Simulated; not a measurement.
The system is SrCd2Sb2.

```xyz
5
Lattice="4.7090 0.0000 0.0000 -2.3545 4.0781 0.0000 0.0000 0.0000 7.8220" Properties=species:S:1:pos:R:3 pbc="T T T"
Sb    2.3545    1.3594    5.8602
Sb    0.0000    2.7187    1.9618
Cd    2.3545    1.3594    2.8879
Cd    0.0000    2.7187    4.9341
Sr    0.0000    0.0000    0.0000
```

```yaml
Program: an electronic-structure code
Task: single point
Functional: PBE
Potentials_or_basis: built-in PAW
Cutoff: "420 eV (not typed: the program's choice for these potentials)"
k_mesh: 7 × 7 × 4
Occupations: fermi-dirac, width 0.05 eV
Spin: no spin polarisation
```

On this cell: pressure 2.0 GPa; largest force 0.153 eV/Å; band gap on the k mesh 0.06 eV, indirect (least direct gap 0.23 eV).

The same run follows on a disturbed copy (atoms moved at random, drawn with an rms of 0.05 Å):

```
Sb Cd Sr
1.0
     4.70900    0.00000    0.00000
    -2.35450    4.07811    0.00000
     0.00000    0.00000    7.82200
Sb Cd Sr
2 2 1
Direct
  0.66304 0.31729 0.75032
  0.33203 0.67211 0.25211
  0.67312 0.33450 0.36449
  0.35035 0.67829 0.63443
  0.99011 0.00243 0.99873
```

Question: What does the disturbed cell give?

Answer: The energy moves by +9.1 meV/atom; pressure 2.2 GPa; largest force 0.608 eV/Å; band gap on the k mesh 0.05 eV, indirect (least direct gap 0.24 eV).

Forces in eV/Å, atoms in the order of the input:
```
Sb  -0.032  0.599  0.097
Sb   0.132 -0.100 -0.165
Cd  -0.174  0.091  0.115
Cd  -0.089 -0.513 -0.108
Sr   0.164 -0.077  0.061
```

Stress tensor (GPa, compression positive):
```
2.02 0.02 0.08
0.02 2.97 0.24
0.08 0.24 1.56
```

Caveats: odd divisions of the mesh miss points on the zone boundary, where band edges often lie, so the gap on the mesh can be too wide; spin-orbit coupling is left out, which moves the levels of the heavy elements.

A k mesh can miss the band edges.

Timing: of two timed runs behind this (PBE single point; inputs of 5 atoms), the shorter needed 5.4 s of wall time and the longer 29 s, on 2 threads of Arm Neoverse V2. Launch command: `dft run input.yaml --threads 2 --pin off --max-ram 5120MiB --backend cpu --events-out ev --progress --plain --runs-dir out`. The hosts were shared with other jobs. The program was a development build.
